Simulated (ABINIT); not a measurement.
Ta2Se:

```
Ta Se
1.0
     3.37500    0.00000    0.00000
     0.00000    3.37500    0.00000
     0.00000    0.00000    9.83200
Ta Se
4 2
Direct
  0.00000 0.50000 0.92240
  0.50000 0.00000 0.07760
  0.00000 0.50000 0.24470
  0.50000 0.00000 0.75530
  0.00000 0.50000 0.63350
  0.50000 0.00000 0.36650
```

| Quantity | Value |
| --- | --- |
| Program | ABINIT 10.8.3 (patched build) |
| Task | single point |
| Functional | PBEsol |
| Potentials or basis | JTH PAW PBE v2.0 |
| Cutoff | 517 eV |
| k mesh | 8 × 8 × 3 |
| Occupations | fermi-dirac, width 0.05 eV |
| Spin | no spin polarisation |

On this cell: pressure -2.8 GPa; largest force 0.181 eV/Å; band gap on the k mesh none (metal or under the smearing width).

The same run follows on a disturbed copy (atoms moved at random, drawn with an rms of 0.05 Å):

```
Ta Se
1.0
     3.37500    0.00000    0.00000
     0.00000    3.37500    0.00000
     0.00000    0.00000    9.83200
Ta Se
4 2
Direct
  0.01131 0.50496 0.92141
  0.50422 0.00030 0.07730
  0.99011 0.50114 0.24311
  0.49263 0.00820 0.75870
  0.00789 0.48307 0.63635
  0.49440 0.98971 0.37074
```

What changes?

The energy (extrapolated to zero smearing) moves by +9.3 meV/atom; pressure -2.3 GPa; largest force 0.636 eV/Å; band gap on the k mesh none (metal or under the smearing width).

Forces on the atoms (eV/Å):
```
Ta  -0.297 -0.156  0.541
Ta   0.025  0.050  0.018
Ta   0.113 -0.130  0.130
Ta   0.413 -0.451 -0.121
Se  -0.257  0.516 -0.063
Se   0.003  0.170 -0.505
```

Stress tensor (GPa, compression positive):
```
-2.57 -0.28  0.46
-0.28 -2.65 -0.37
 0.46 -0.37 -1.73
```

Caveats: the PAW data sets were made with another functional, which shifts forces and pressure a little.

Cost: of two timed runs behind this (PBEsol single point; inputs of 6 atoms), the shorter took 3 min of wall time and the longer 11 min, on one thread of Arm Neoverse V1 or Arm Neoverse V2. Launch command: `abinit run.abi > log 2>&1`. The hosts were shared with other jobs, which can slow a run.
